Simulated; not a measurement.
A relaxation computed with an electronic-structure code, from input to last step.

```yaml
crystal:
  lattice:
    - [1.8763372935, -5.0480620778, 7.4677e-06]
    - [1.5781224363, 4.95479848, 0.0002236219]
    - [0.0002298789, 6.72458e-05, 3.3768941132]
  atoms:
    - { symbol: Na, position: [0.3334125061, 0.6348360328, 0.2142715987] }
    - { symbol: Na, position: [0.6666752612, 0.3652844824, 0.714195958] }
    - { symbol: H, position: [0.0428266882, 0.9701595244, 0.3486853228] }
    - { symbol: H, position: [0.9570714606, 0.0297157758, 0.8486625187] }
    - { symbol: O, position: [0.847004177, 0.0803507412, 0.687081139] }
    - { symbol: O, position: [0.1530099067, 0.9196534435, 0.1871034629] }
basis:
  ecutwfc: 420
kpoints:
  mp_grid: { grid: [6, 6, 6] }
hamiltonian:
  xc: pbe
  dispersion: d3bj
scf:
  occupations: { method: gaussian, width: 0.02 }
output:
  forces: true
  stress: true
  eigenvalues: true
relax:
  adjacent_minimum: "off"
  f_tol: 0.04
  max_steps: 70
  cell: { stress_tol: 0.2 }
```

```bash
dft run input.yaml --threads 2 --pin off --max-ram 5120MiB --backend cpu --events-out ev --progress --plain --runs-dir out
```

The calculation used DFT PBE+D3(BJ), scalar-relativistic, plane waves, PAW.

Of 3 frames 3 are shown, positions in Å and forces in eV/Å; the SCF threshold varies from step to step. Steps run on the plane waves of an earlier cell, with a Pulay correction in the pressure. The basis is chosen afresh for the last frame, the zero of the energies, and can be on the way; energy and pressure step there, also at an unchanged geometry.

```xyz
6
Lattice="1.8763 -5.0481 0.0000 1.5781 4.9548 0.0002 0.0002 0.0001 3.3769" Properties=species:S:1:pos:R:3:forces:R:3 pbc="T T T" step=1 free_energy_over_end_meV_per_atom=0.03 pressure_GPa=-0.05
Na    1.6275    1.4624    0.7237    0.0010    0.0100   -0.0040
Na    1.8275   -1.5555    2.4119   -0.0020   -0.0110   -0.0030
H     1.6115    4.5908    1.1777    0.0010    0.0010    0.0000
H     1.8429   -4.6841    2.8659    0.0010   -0.0020    0.0010
O     1.7162   -3.8776    2.3202    0.0000    0.0040    0.0030
O     1.7385    3.7843    0.6320   -0.0010   -0.0030    0.0030
6
Lattice="1.8824 -5.0422 0.0000 1.5766 4.9466 0.0001 0.0002 0.0000 3.3745" Properties=species:S:1:pos:R:3:forces:R:3 pbc="T T T" step=2 free_energy_over_end_meV_per_atom=-0.02 pressure_GPa=-0.01
Na    1.6286    1.4582    0.7229    0.0010    0.0110   -0.0030
Na    1.8305   -1.5538    2.4099   -0.0010   -0.0100   -0.0030
H     1.6111    4.5844    1.1770   -0.0020    0.0040    0.0060
H     1.8484   -4.6799    2.8643    0.0010   -0.0050    0.0060
O     1.7209   -3.8737    2.3185   -0.0030    0.0060   -0.0030
O     1.7381    3.7780    0.6314    0.0040   -0.0060   -0.0030
6
Lattice="1.8824 -5.0422 0.0000 1.5766 4.9466 0.0001 0.0002 0.0000 3.3745" Properties=species:S:1:pos:R:3:forces:R:3 pbc="T T T" step=3 free_energy_over_end_meV_per_atom=0.00 pressure_GPa=-0.01
Na    1.6286    1.4582    0.7229    0.0010    0.0110   -0.0040
Na    1.8305   -1.5538    2.4099   -0.0010   -0.0100   -0.0030
H     1.6111    4.5844    1.1770   -0.0020    0.0040    0.0060
H     1.8484   -4.6799    2.8643    0.0010   -0.0050    0.0060
O     1.7209   -3.8737    2.3185   -0.0030    0.0060   -0.0030
O     1.7381    3.7780    0.6314    0.0040   -0.0060   -0.0030
```

Time: 17 s on 2 threads of Arm Neoverse V2, with other jobs on the host, peak memory 0.44 GiB.